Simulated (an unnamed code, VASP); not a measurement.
# InP: VASP beside the unnamed code

```
CELL_PARAMETERS angstrom
0.00000 2.76883 2.76883
2.76883 0.00000 2.76883
2.76883 2.76883 0.00000
ATOMIC_POSITIONS crystal
In 0.98367 0.00357 0.00587
P 0.51503 0.50159 0.48772
```

Change from the starting cell: atoms moved at random, drawn with an rms of 0.05 Å.

Alike in both runs: task single point; functional PBE; k mesh 8 × 8 × 8; occupations fermi-dirac, width 0.05 eV; no spin polarisation.

|  | VASP | unnamed code |
| --- | --- | --- |
| version | VASP 6.6.1 | unnamed code |
| potentials or method | VASP PAW PBE potentials, release 64 (In_d, P) | unnamed-code PAW |
| plane-wave cutoff (eV) | 520 | 420 |
| valence electrons in the cell | 18 | 18 |

|  | VASP | unnamed code | unnamed code less VASP |
| --- | --- | --- | --- |
| gap on the k mesh at the Fermi level (eV) | none | none | - |
| pressure (GPa) | 0.2 | 0.3 | +0.03 |
| largest component of the traceless stress (GPa) | 0.39 | 0.39 | +0.003 |
| rms of the force components (eV/Å) | 0.113 | 0.112 | -0.0002 |

Atom by atom the forces differ by 0.000 eV/Å (rms over components). A gap of «none» marks a metal or a gap that the smearing closes. The functional is the same, so the differences come from potentials, cutoffs and numerics.

How long it took:

- unnamed code: 8.9 s of wall time on 2 threads of an Intel Xeon Platinum 8259CL (Skylake/Cascade Lake), started by `dft run input.yaml --threads 2 --pin off --max-ram 5120MiB --backend cpu --events-out ev --progress --plain --runs-dir out`.

Each run was timed once on a shared host, so it is rough. A run may also have computed things that aren't shown. The unnamed code was a development build.
